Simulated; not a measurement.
Crystal: WS2 (Tungstenite).

```
W S
1.0
     3.18000    0.00000    0.00000
    -1.59000    2.75396    0.00000
     0.00000    0.00000   12.50000
W S
2 4
Direct
  0.66667 0.33333 0.75000
  0.33333 0.66667 0.25000
  0.66667 0.33333 0.37500
  0.33333 0.66667 0.87500
  0.66667 0.33333 0.12500
  0.33333 0.66667 0.62500
```

```yaml
Program: an electronic-structure code
Task: relaxation of cell and atoms
Functional: PBE
Potentials_or_basis: built-in PAW
Cutoff: "420 eV (not typed: the program's choice for these potentials)"
k_mesh: 10 × 10 × 3
Occupations: fermi-dirac, width 0.05 eV
Spin: no spin polarisation
```

At the start: volume 18.24 Å³/atom.

Problem. Where does the relaxation end?

Solution. It ends after 14 steps and the volume is 21.79 Å³/atom (+19.4 %); space group P6_3/mmc (No. 194, to 0.05 Å).

Step by step:
| step | energy change (eV) | largest force (eV/Å) | volume (Å³) |
| --- | --- | --- | --- |
| 1 | 0.0000 | 0.1291 | 109.47 |
| 2 | -0.0488 | 0.1077 | 116.63 |
| 3 | -0.0680 | 0.0337 | 118.92 |
| 4 | -0.0727 | 0.0212 | 121.30 |
| 5 | -0.0743 | 0.0176 | 123.38 |
| 6 | -0.0743 | 0.0175 | 124.49 |
| 7 | -0.0744 | 0.0007 | 124.42 |
| 8 | -0.0802 | 0.0014 | 124.42 |
| 9 | -0.0813 | 0.0071 | 126.37 |
| 10 | -0.0818 | 0.0237 | 129.08 |
| 11 | -0.0818 | 0.0010 | 129.58 |
| 12 | -0.0817 | 0.0025 | 130.56 |
| 13 | -0.0817 | 0.0003 | 130.73 |
| 14 | -0.0828 | 0.0000 | 130.73 |

Final structure:
```
W S
1.0
     3.18774    0.00000    0.00000
    -1.59387    2.76067    0.00000
     0.00000    0.00000   14.85516
W S
2 4
Direct
  0.66667 0.33333 0.75000
  0.33333 0.66667 0.25000
  0.66667 0.33333 0.35576
  0.33333 0.66667 0.85576
  0.66667 0.33333 0.14424
  0.33333 0.66667 0.64424
```

Caveat: the volume moved by over 15 %; the plane-wave basis is chosen anew once the cell has moved, so the energies of steps on either side of that aren't comparable; this functional lacks dispersion, which binds the layers, so the pressure and a relaxed spacing across them are unreliable, and here the layers came unbound.

The PBE cell relaxation behind this (6 atoms in its input) took 60 s (wall time) on 2 threads of Arm Neoverse V1, with a peak memory of 0.44 GiB. Command: `dft run input.yaml --threads 2 --pin off --max-ram 5632MiB --backend cpu --events-out ev --progress --plain --runs-dir out`. The host was shared, and the program was a development build.
